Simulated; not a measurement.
The following input was run with an electronic-structure code.

```yaml
crystal:
  lattice:
    - [5.8771442263, -2.7433195987, 0.0084879191]
    - [5.8771442263, 2.7433195987, 0.0084879191]
    - [-5.711971647, 0.0, 7.7355180772]
  atoms:
    - { symbol: Zn, position: [0.929567252, 0.070432748, 0.25] }
    - { symbol: Zn, position: [0.070432748, 0.929567252, 0.75] }
    - { symbol: H, position: [0.008839582, 0.3131816508, 0.1443117401] }
    - { symbol: H, position: [0.6868183492, 0.991160418, 0.3556882599] }
    - { symbol: H, position: [0.991160418, 0.6868183492, 0.8556882599] }
    - { symbol: H, position: [0.3131816508, 0.008839582, 0.6443117401] }
    - { symbol: H, position: [0.1464568888, 0.3797614268, 0.3498869445] }
    - { symbol: H, position: [0.6202385732, 0.8535431112, 0.1501130555] }
    - { symbol: H, position: [0.8535431112, 0.6202385732, 0.6501130555] }
    - { symbol: H, position: [0.3797614268, 0.1464568888, 0.8498869445] }
    - { symbol: C, position: [0.3769889599, 0.520687368, 0.1490791179] }
    - { symbol: C, position: [0.479312632, 0.6230110401, 0.3509208821] }
    - { symbol: C, position: [0.6230110401, 0.479312632, 0.8509208821] }
    - { symbol: C, position: [0.520687368, 0.3769889599, 0.6490791179] }
    - { symbol: O, position: [0.1350558247, 0.6873348816, 0.0748201965] }
    - { symbol: O, position: [0.3126651184, 0.8649441753, 0.4251798035] }
    - { symbol: O, position: [0.8649441753, 0.3126651184, 0.9251798035] }
    - { symbol: O, position: [0.6873348816, 0.1350558247, 0.5748201965] }
    - { symbol: O, position: [0.543667776, 0.2780160619, 0.0741917682] }
    - { symbol: O, position: [0.7219839381, 0.456332224, 0.4258082318] }
    - { symbol: O, position: [0.456332224, 0.7219839381, 0.9258082318] }
    - { symbol: O, position: [0.2780160619, 0.543667776, 0.5741917682] }
    - { symbol: O, position: [0.1180409035, 0.2334675991, 0.2412608786] }
    - { symbol: O, position: [0.7665324009, 0.8819590965, 0.2587391214] }
    - { symbol: O, position: [0.8819590965, 0.7665324009, 0.7587391214] }
    - { symbol: O, position: [0.2334675991, 0.1180409035, 0.7412608786] }
basis:
  ecutwfc: 420
kpoints:
  mp_grid: { grid: [4, 4, 4] }
hamiltonian:
  xc: pbe
  dispersion: d3bj
scf:
  occupations: { method: gaussian, width: 0.02 }
output:
  forces: true
  stress: true
  eigenvalues: true
  write_density: true
  write_potential: true
  elf: true
  volumetric_format: npy
relax:
  adjacent_minimum: "off"
  f_tol: 0.02
  max_steps: 70
  cell: { stress_tol: 0.1 }
```

Run as
```bash
dft run input.yaml --threads 4 --pin off --max-ram 9216MiB --backend cpu --events-out ev --progress --plain --runs-dir out
```

Theory: DFT PBE+D3(BJ), scalar-relativistic, plane waves, PAW.

Abridged output:

```
Pseudopotentials: kind: paw
Pseudopotential: Zn, paw, valence charge 12, recommended cutoff 420 eV (normal)
Pseudopotential: H, paw, valence charge 1, recommended cutoff 420 eV (normal)
Pseudopotential: C, paw, valence charge 4, recommended cutoff 420 eV (normal)
Pseudopotential: O, paw, valence charge 6, recommended cutoff 420 eV (normal)
Functional definition: PBE
Crystal: 26 atoms, lattice volume = 249.704 Å³
Basis set: ecut = 420 eV, 4873 PW (Γ), exchange–correlation on 90×90×144 points (8 copies of the dense FFT grid, shifted against one another)
Bands: 86, of which v1, the nominal top of the filled ones, is band 60 counted from 1 (59 counted from 0)
Symmetry: 4 space group operations
Space group: C2/c (ITA 15), of the structure as read, at distance tolerance 6.3e-5 Å
k-points: 24 of 64
Initial density: superposition of atomic densities (neutral atoms: chi_scale 0, normalization atom), corrected by the library's trained network
Initial wavefunctions: pseudopotential atomic-orbital guess
Functional: x = pbe(κ = 0.804, μ = 0.21951497), c = pbe(β = 0.06672455)
SCF iter   1: F=—  HF=-14580.439910 eV  |F-HF|=—  |Δ(HF+E_count)|=         —  Δρ=4.10e-3  dr2=7.71e-2  ethr=1.77e-3  ⟨swp⟩=6.0  Hψ=8735  notcnv=0  defer=74
SCF iter   2: F=—  HF=-14580.421895 eV  |F-HF|=—  |Δ(HF+E_count)|=   1.80e-2  Δρ=1.83e-3  dr2=1.09e-2  ethr=6.43e-5  ⟨swp⟩=2.8  Hψ=3877  notcnv=0  defer=463
SCF iter   3: F=—  HF=-14580.417639 eV  |F-HF|=—  |Δ(HF+E_count)|=   4.26e-3  Δρ=9.66e-4  dr2=2.79e-3  ethr=9.06e-6  ⟨swp⟩=2.0  Hψ=2846  notcnv=0  defer=463
SCF iter   4: F=—  HF=-14580.417094 eV  |F-HF|=—  |Δ(HF+E_count)|=   5.44e-4  Δρ=4.40e-4  dr2=4.58e-4  ethr=2.33e-6  ⟨swp⟩=2.0  Hψ=2652  notcnv=0  defer=463
SCF iter   5: F=—  HF=-14580.417036 eV  |F-HF|=—  |Δ(HF+E_count)|=   5.84e-5  Δρ=1.77e-4  dr2=7.12e-5  ethr=3.82e-7  ⟨swp⟩=2.0  Hψ=2705  notcnv=0  defer=463
SCF iter   6: F=—  HF=-14580.417189 eV  |F-HF|=—  |Δ(HF+E_count)|=   1.53e-4  Δρ=5.91e-5  dr2=7.12e-6  ethr=5.93e-8  ⟨swp⟩=2.0  Hψ=2897  notcnv=0  defer=463
SCF iter   7: F=—  HF=-14580.417194 eV  |F-HF|=—  |Δ(HF+E_count)|=   5.02e-6  Δρ=2.62e-5  dr2=1.15e-6  ethr=5.94e-9  ⟨swp⟩=2.0  Hψ=3041  notcnv=0  defer=463
SCF iter   8: F=—  HF=-14580.417194 eV  |F-HF|=—  |Δ(HF+E_count)|=   6.54e-8  Δρ=7.39e-6  dr2=1.24e-7  ethr=9.61e-10  ⟨swp⟩=2.0  Hψ=3041  notcnv=0  defer=463
SCF iter   9: F=-14580.417194 eV  HF=-14580.417194 eV  |F-HF|=2.28e-8  |Δ(HF+E_count)|=   1.04e-7  Δρ=4.46e-6  dr2=3.64e-8  ethr=8.33e-11  ⟨swp⟩=19.3  Hψ=17019  notcnv=0
SCF 1 converged in 9 iterations: F = -14580.417194 eV  dr2 = 3.64e-8
relax step   1: F+E_penalty+E_count = -14580.41719413 eV  Δ(F+E_penalty+E_count) = +0.000e0 eV  max|allowed force component| = 2.802e-2 eV/Å  Δτ_max = 0.0000 Å  P = +0.022 GPa  Ω = 249.704 Å³  (9 SCF iters, dr2 threshold 1.00e-7 eV, accepted)
Crystal: 26 atoms, lattice volume = 249.644 Å³
Initial density: handed on by an earlier stage of this run
Initial wavefunctions: those handed on with the density
SCF iter   1: F=—  HF=-14580.417827 eV  |F-HF|=—  |Δ(HF+E_count)|=         —  Δρ=5.26e-4  dr2=2.16e-4  ethr=1.64e-7  ⟨swp⟩=3.3  Hψ=9229  notcnv=0
SCF iter   2: F=—  HF=-14580.417795 eV  |F-HF|=—  |Δ(HF+E_count)|=   3.21e-5  Δρ=2.62e-4  dr2=5.12e-5  ethr=1.64e-7  ⟨swp⟩=2.0  Hψ=3144  notcnv=0
SCF iter   3: F=—  HF=-14580.417943 eV  |F-HF|=—  |Δ(HF+E_count)|=   1.48e-4  Δρ=8.21e-5  dr2=1.22e-5  ethr=4.26e-8  ⟨swp⟩=2.0  Hψ=3091  notcnv=0
SCF iter   4: F=—  HF=-14580.417941 eV  |F-HF|=—  |Δ(HF+E_count)|=   1.92e-6  Δρ=1.99e-5  dr2=8.85e-7  ethr=1.01e-8  ⟨swp⟩=2.0  Hψ=3176  notcnv=0
SCF iter   5: F=—  HF=-14580.417941 eV  |F-HF|=—  |Δ(HF+E_count)|=   2.58e-7  Δρ=1.33e-5  dr2=3.59e-7  ethr=7.37e-10  ⟨swp⟩=2.0  Hψ=3240  notcnv=0
SCF iter   6: F=-14580.417941 eV  HF=-14580.417941 eV  |F-HF|=1.65e-8  |Δ(HF+E_count)|=   2.46e-8  Δρ=2.59e-6  dr2=1.98e-8  ethr=1.07e-10  ⟨swp⟩=11.6  Hψ=15621  notcnv=0
SCF 2 converged in 6 iterations: F = -14580.417941 eV  dr2 = 1.98e-8
relax step   2: F+E_penalty+E_count = -14580.41794099 eV  Δ(F+E_penalty+E_count) = -7.469e-4 eV  max|allowed force component| = 2.043e-2 eV/Å  Δτ_max = 0.0026 Å  P = +0.016 GPa  Ω = 249.644 Å³  energy of the carried Pulay correction = +3.046e-4 eV  (6 SCF iters, dr2 threshold 1.29e-7 eV, accepted)
Crystal: 26 atoms, lattice volume = 249.584 Å³
Basis set: ecut = 420 eV, 4877 PW (Γ), exchange–correlation on 90×90×144 points (8 copies of the dense FFT grid, shifted against one another)
SCF iter   1: F=—  HF=-14580.418436 eV  |F-HF|=—  |Δ(HF+E_count)|=         —  Δρ=7.08e-4  dr2=3.68e-4  ethr=2.60e-7  ⟨swp⟩=4.0  Hψ=9620  notcnv=0  defer=1
SCF iter   2: F=—  HF=-14580.418399 eV  |F-HF|=—  |Δ(HF+E_count)|=   3.67e-5  Δρ=3.59e-4  dr2=9.24e-5  ethr=2.60e-7  ⟨swp⟩=2.0  Hψ=3169  notcnv=0
SCF iter   3: F=—  HF=-14580.418404 eV  |F-HF|=—  |Δ(HF+E_count)|=   4.63e-6  Δρ=1.05e-4  dr2=2.02e-5  ethr=7.70e-8  ⟨swp⟩=2.1  Hψ=3141  notcnv=0
SCF iter   4: F=—  HF=-14580.418546 eV  |F-HF|=—  |Δ(HF+E_count)|=   1.42e-4  Δρ=2.37e-5  dr2=1.14e-6  ethr=1.69e-8  ⟨swp⟩=2.0  Hψ=3216  notcnv=0
SCF iter   5: F=—  HF=-14580.418547 eV  |F-HF|=—  |Δ(HF+E_count)|=   3.98e-7  Δρ=1.39e-5  dr2=3.83e-7  ethr=9.48e-10  ⟨swp⟩=2.0  Hψ=3257  notcnv=0
SCF iter   6: F=-14580.418547 eV  HF=-14580.418547 eV  |F-HF|=2.36e-8  |Δ(HF+E_count)|=   1.52e-8  Δρ=2.76e-6  dr2=2.07e-8  ethr=2.63e-11  ⟨swp⟩=11.6  Hψ=15571  notcnv=0
SCF 3 converged in 6 iterations: F = -14580.418547 eV  dr2 = 2.07e-8
relax step   3: F+E_penalty+E_count = -14580.41854675 eV  Δ(F+E_penalty+E_count) = -6.058e-4 eV  max|allowed force component| = 1.827e-2 eV/Å  Δτ_max = 0.0035 Å  P = -0.003 GPa  Ω = 249.584 Å³  energy of the carried Pulay correction = +6.109e-4 eV  (6 SCF iters, dr2 threshold 3.16e-8 eV, accepted)
Initial wavefunctions: pseudopotential atomic-orbital guess (no wavefunctions were taken with the density)
SCF iter   1: F=—  HF=-14580.417076 eV  |F-HF|=—  |Δ(HF+E_count)|=         —  Δρ=6.11e-5  dr2=3.59e-7  ethr=9.64e-8  ⟨swp⟩=4.8  Hψ=16060  notcnv=0
SCF iter   2: F=—  HF=-14580.417433 eV  |F-HF|=—  |Δ(HF+E_count)|=   3.57e-4  Δρ=3.10e-5  dr2=9.98e-8  ethr=2.99e-10  ⟨swp⟩=2.5  Hψ=3347  notcnv=0
SCF iter   3: F=—  HF=-14580.417503 eV  |F-HF|=—  |Δ(HF+E_count)|=   7.02e-5  Δρ=4.05e-6  dr2=2.24e-8  ethr=8.32e-11  ⟨swp⟩=2.0  Hψ=3504  notcnv=0
SCF iter   4: F=-14580.417503 eV  HF=-14580.417503 eV  |F-HF|=1.06e-8  |Δ(HF+E_count)|=   2.46e-7  Δρ=6.34e-7  dr2=7.32e-10  ethr=1.00e-12  ⟨swp⟩=8.6  Hψ=13215  notcnv=0
SCF 4 converged in 4 iterations: F = -14580.417503 eV  dr2 = 7.32e-10
SCF converged after 4 iterations
Free energy (F): -14580.417503 eV
Harris-Foulkes:  -14580.417503 eV  (|F-HF|=1.06e-8)
Internal energy: -14580.417503 eV  (E = F + TS)
E sigma→0 (E₀):  -14580.417503 eV
Fermi energy:    3.554171 eV
--- Per-component energies (eV) ---
  E_band       = -643.174264
  E_kinetic    = 2832.687126
  E_local      = -10853.986096  (includes V_loc(G=0)·N_el)
  E_nonlocal   = 1946.966280
  E_hartree    = 4131.500200
  E_xc         = -1409.125440
  E_vxc        = -1545.030920  (∫ρ·V_xc dr)
  E_paw        = -5974.582614  (= ΣΔE_a)
  E_vpaw       = -1286.831641  (= ΣTr[D̂ρ^β])
  E_aug_tail   = 0.019625  (compensation charges beyond the density's cutoff)
  E_ewald      = -5251.774513
  E_disp       = -2.122072  (pairwise vdW)
  E_smearing   =  0.000000  (= −TS)
--- Forces (eV/Å), atoms counted from 1 ---
  atom   1  Zn     0.00000000    -0.00174469     0.00000000
  atom   2  Zn     0.00000000     0.00174469     0.00000000
  atom   3  H      0.00191906    -0.00011703    -0.00742975
  atom   4  H     -0.00191906    -0.00011703     0.00742975
  atom   5  H     -0.00191906     0.00011703     0.00742975
  atom   6  H      0.00191906     0.00011703    -0.00742975
  atom   7  H      0.00162298     0.00264920     0.01419823
  atom   8  H     -0.00162298     0.00264920    -0.01419823
  atom   9  H     -0.00162298    -0.00264920    -0.01419823
  atom  10  H      0.00162298    -0.00264920     0.01419823
  atom  11  C      0.01824806     0.00038617     0.00376909
  atom  12  C     -0.01824806     0.00038617    -0.00376909
  atom  13  C     -0.01824806    -0.00038617    -0.00376909
  atom  14  C      0.01824806    -0.00038617     0.00376909
  atom  15  O     -0.00439427    -0.00828071    -0.00368371
  atom  16  O      0.00439427    -0.00828071     0.00368371
  atom  17  O      0.00439427     0.00828071     0.00368371
  atom  18  O     -0.00439427     0.00828071    -0.00368371
  atom  19  O     -0.00427593     0.00874035    -0.00620789
  atom  20  O      0.00427593     0.00874035     0.00620789
  atom  21  O      0.00427593    -0.00874035     0.00620789
  atom  22  O     -0.00427593    -0.00874035    -0.00620789
  atom  23  O     -0.01215922    -0.00216694    -0.00792524
  atom  24  O      0.01215922    -0.00216694     0.00792524
  atom  25  O      0.01215922     0.00216694     0.00792524
  atom  26  O     -0.01215922     0.00216694    -0.00792524
--- Stress (GPa, compression-positive) ---
       -0.002634       0.000000       0.003925
        0.000000      -0.093880       0.000000
        0.003924       0.000000       0.072592
  P = ⅓ Tr σ = -0.0080 GPa (-0.080 kbar)
--- Band table (eV; the first three rows and the last of 24) ---
  k-point 0: bands = ["-19.8133", "-19.7048", "-18.9640", "-18.8698", "-17.4396", "-17.4384", "-17.2770", "-17.2433", "-17.2016", "-17.1952", "-16.7383", "-16.7346", "-8.3056", "-8.2852", "-6.2396", "-5.7617", "-5.7598", "-5.7483", "-5.3788", "-5.2799", "-5.0533", "-4.4967", "-4.1458", "-3.8178", "-3.6641", "-3.5645", "-3.4694", "-3.4344", "-3.1749", "-3.1309", "-2.6099", "-2.5585", "-2.5554", "-2.2375", "-2.0108", "-2.0059", "-1.9923", "-1.9904", "-1.7260", "-1.5007", "-1.4249", "-1.4186", "-0.9444", "-0.7309", "-0.7249", "-0.5189", "-0.4064", "-0.1148", "-0.0560", "-0.0328", "0.3033", "0.4028", "0.5767", "0.5837", "0.6993", "0.7103", "1.2539", "1.7009", "1.8891", "1.9043", "5.1732", "5.410 ...
  k-point 1: bands = ["-19.7946", "-19.7169", "-18.9603", "-18.8926", "-17.4816", "-17.4804", "-17.2635", "-17.2393", "-17.1145", "-17.1105", "-16.7825", "-16.7801", "-8.3683", "-8.3569", "-6.0333", "-5.7120", "-5.7026", "-5.5930", "-5.3426", "-5.2863", "-5.1244", "-4.6089", "-4.0843", "-4.0131", "-3.8306", "-3.5585", "-3.4490", "-3.4372", "-3.1771", "-3.1477", "-2.6297", "-2.5107", "-2.4324", "-2.2951", "-2.0000", "-1.9885", "-1.9148", "-1.8911", "-1.7079", "-1.5428", "-1.4940", "-1.4794", "-1.0787", "-0.9823", "-0.6595", "-0.5967", "-0.2630", "-0.1598", "-0.0602", "-0.0083", "0.3893", "0.4368", "0.5612", "0.5643", "0.7010", "0.7182", "1.4127", "1.7255", "1.9064", "1.9166", "5.2211", "5.391 ...
  k-point 2: bands = ["-19.7524", "-19.7524", "-18.9359", "-18.9359", "-17.5110", "-17.5110", "-17.2425", "-17.2425", "-17.0101", "-17.0101", "-16.8549", "-16.8549", "-8.4242", "-8.4242", "-5.6732", "-5.6732", "-5.6456", "-5.6456", "-5.2659", "-5.2659", "-4.9597", "-4.9597", "-4.1236", "-4.1236", "-3.7731", "-3.7731", "-3.4379", "-3.4379", "-3.1707", "-3.1707", "-2.4785", "-2.4785", "-2.4073", "-2.4073", "-1.9881", "-1.9881", "-1.7389", "-1.7389", "-1.6579", "-1.6579", "-1.6009", "-1.6009", "-1.1686", "-1.1686", "-0.6351", "-0.6351", "-0.1945", "-0.1945", "-0.0252", "-0.0252", "0.4924", "0.4924", "0.5099", "0.5099", "0.7136", "0.7136", "1.6604", "1.6604", "1.9257", "1.9257", "5.3215", "5.321 ...
  k-point 23: bands = ["-19.7580", "-19.7580", "-18.9172", "-18.9172", "-17.4405", "-17.4405", "-17.2436", "-17.2436", "-17.2135", "-17.2135", "-16.7406", "-16.7406", "-8.2939", "-8.2939", "-6.0968", "-6.0968", "-5.7325", "-5.7325", "-5.2973", "-5.2973", "-4.7623", "-4.7623", "-3.7942", "-3.7942", "-3.7310", "-3.7310", "-3.4132", "-3.4132", "-3.1354", "-3.1354", "-2.4255", "-2.4255", "-2.3453", "-2.3453", "-2.0094", "-2.0094", "-1.9781", "-1.9781", "-1.7115", "-1.7115", "-1.6787", "-1.6787", "-1.0775", "-1.0775", "-0.5757", "-0.5757", "-0.2467", "-0.2467", "0.0671", "0.0671", "0.2758", "0.2758", "0.6459", "0.6459", "0.8127", "0.8127", "1.4218", "1.4218", "1.9071", "1.9071", "5.3334", "5.3334 ...
--- Relaxed structure (3 steps of the walk, 3 accepted, 1 SCFs on fresh bases) ---
  F+E_penalty+E_count = -14580.41750335 eV   max|allowed force component| = 1.825e-2 eV/Å   (the final SCF, on the basis selected at the relaxed cell)
  cell:  # Å, volume = 249.5842 Å³
    - [5.87585728, -2.74901634, 0.01227086]
    - [5.87585728, 2.74901634, 0.01227086]
    - [-5.70571038, 0.0, 7.71379817]
  atoms:
    - { symbol: Zn, position: [0.93002742, 0.06997257, 0.25] }
    - { symbol: Zn, position: [0.06997257, 0.93002742, 0.75000000] }
    - { symbol: H, position: [0.00834854, 0.31319002, 0.14414350] }
    - { symbol: H, position: [0.68680997, 0.99165145, 0.35585649] }
    - { symbol: H, position: [0.99165145, 0.68680997, 0.85585649] }
    - { symbol: H, position: [0.31319002, 0.00834854, 0.64414350] }
    - { symbol: H, position: [0.14731470, 0.37867892, 0.35004394] }
    - { symbol: H, position: [0.62132107, 0.85268529, 0.14995605] }
    - { symbol: H, position: [0.85268529, 0.62132107, 0.64995605] }
    - { symbol: H, position: [0.37867892, 0.14731470, 0.85004394] }
    - { symbol: C, position: [0.37724572, 0.52004141, 0.14895833] }
    - { symbol: C, position: [0.47995858, 0.62275427, 0.35104166] }
    - { symbol: C, position: [0.62275427, 0.47995858, 0.85104166] }
    - { symbol: C, position: [0.52004141, 0.37724572, 0.64895833] }
    - { symbol: O, position: [0.13561415, 0.68626377, 0.07454578] }
    - { symbol: O, position: [0.31373622, 0.86438584, 0.42545421] }
    - { symbol: O, position: [0.86438584, 0.31373622, 0.92545421] }
    - { symbol: O, position: [0.68626377, 0.13561415, 0.57454578] }
    - { symbol: O, position: [0.54335991, 0.27753223, 0.07388119] }
    - { symbol: O, position: [0.72246776, 0.45664008, 0.42611880] }
    - { symbol: O, position: [0.45664008, 0.72246776, 0.92611880] }
    - { symbol: O, position: [0.27753223, 0.54335991, 0.57388119] }
    - { symbol: O, position: [0.11793787, 0.23298416, 0.24106799] }
    - { symbol: O, position: [0.76701583, 0.88206212, 0.25893200] }
    - { symbol: O, position: [0.88206212, 0.76701583, 0.75893200] }
    - { symbol: O, position: [0.23298416, 0.11793787, 0.74106799] }
```

The relaxation met its thresholds.

Time: 88 s on 4 threads of Intel(R) Xeon(R) Processor @ 2.50GHz (Skylake/Cascade Lake), on a shared host, peak memory 1.1 GiB.